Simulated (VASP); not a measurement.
# Density mixing: 9 tests in VASP, spin and orbital moments with spin-orbit coupling

In 9 series on 8 materials only this choice changed; each option is compared with the first row's run of the same material. Wanted: orbital moments along the spin within 0.004 muB; sizes of the spin moments within 0.02 muB; in other series: orbital moments along the spin within 0.02 muB; sizes of the spin moments within 0.02 muB.

| Density mixing | Runs | Within half of the tolerance | Further off | No result | Median time against the first row |
|---|---|---|---|---|---|
| linear for magnets | 9 | 9 | 0 | 0 | 1 |
| default | 9 | 9 | 0 | 0 | 0.87 |
| AMIX 0.2, AMIX_MAG 0.8 | 9 | 9 | 0 | 0 | 0.97 |

Times are compared on one kind of processor with the same number of cores, for runs of at least five seconds.

Among the options that agree in at least nine runs of ten, no other saves much time. All of them give the same answer within the tolerance, so only the time decides.

Materials: Co, CoTi, Eu, EuO, FePt, MnO, NiO, Ni₃Al.

Run times: 9 timed runs behind this took 19 min to 3.5 h of wall time each (median 59 min), on 4 to 8 MPI ranks of various AMD EPYC and Intel Xeon processors. Launch command of the longest: `mpirun -np 4 vasp_ncl > vasp.out`. The hosts were shared with other jobs.
